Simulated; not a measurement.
**YN: the effect of functional**

The system is YN.

```
CELL_PARAMETERS angstrom
0.00000 2.48633 2.48633
2.48633 0.00000 2.48633
2.48633 2.48633 0.00000
ATOMIC_POSITIONS crystal
Y 0.00000 0.00000 0.00000
N 0.50000 0.50000 0.50000
```

The cell isn't the ideal one: volume scaled by 1.06.

Alike in all runs:

```yaml
Program: an electronic-structure code
Task: single point
Potentials_or_basis: all-electron LAPW, scalar-relativistic
Basis_error_allowed: 0.001 eV/atom
k_mesh: 9 × 9 × 9
Occupations: fermi-dirac, width 0.05 eV
Spin: no spin polarisation
```

```csv
functional,cutoff,gap on the mesh (eV),pressure (GPa)
LDA,235 eV (chosen from the basis error),0.24,-14.0
PBEsol,237 eV (chosen from the basis error),0.25,-10.4
r2SCAN,237 eV (chosen from the basis error),?,?
```

Task: What does the run with functional r2SCAN give?

Result: gap on the mesh 0.71 eV; pressure -7.2 GPa.

Caveats: an odd mesh through Γ misses points on the zone boundary, where band edges often lie.

Wall time of the runs with 2 atoms in the input: PBEsol single point, 7 s; LDA single point, 7.4 s; r2SCAN single point, 9.3 s. They ran on one thread of AMD EPYC 7R43 (Zen 3). This isn't a like-for-like benchmark. The hosts were shared, and the program was a development build.
